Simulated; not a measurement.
Method: DFT PBE, scalar-relativistic, plane waves, PAW.

Settings: cutoff 420 eV, Γ-centred mesh 12×12×12 on the computed 5-atom cell, Gaussian smearing of 0.02 eV; no spin polarisation.

```
CELL_PARAMETERS angstrom
-1.48750 1.87000 4.67700
1.48750 -1.87000 4.67700
1.48750 1.87000 -4.67700
ATOMIC_POSITIONS crystal
Li 0.21383 0.30085 0.00403
Li 0.73500 0.73500 0.00000
Pd 0.00000 0.00000 0.00000
O 0.14300 0.64300 0.50000
O 0.85700 0.35700 0.50000
```

(1) Is this geometry at equilibrium? Which atom feels the largest force?

(2) Give all forces and the stress.

## Answers

(1) It isn't. Atom 1 (Li) feels (-0.97, 0.56, 1.58) eV/Å, 1.940 eV/Å in size.

(2)
| atom | Fx | Fy | Fz |
| --- | --- | --- | --- |
| Li1 | -0.974 | 0.565 | 1.580 |
| Li2 | 0.212 | -0.478 | -0.953 |
| Pd3 | -0.041 | 0.028 | -0.258 |
| O4 | 0.711 | -0.027 | 0.827 |
| O5 | 0.091 | -0.088 | -1.196 |
Stress (GPa, compression positive):
```
16.85 -0.11 -1.51
-0.11  0.94 -0.17
-1.51 -0.17 14.15
```

Run time: the PBE single point behind this (5 atoms in its input) took 61 s of wall time on one thread (processor not recorded). The program was a development build.
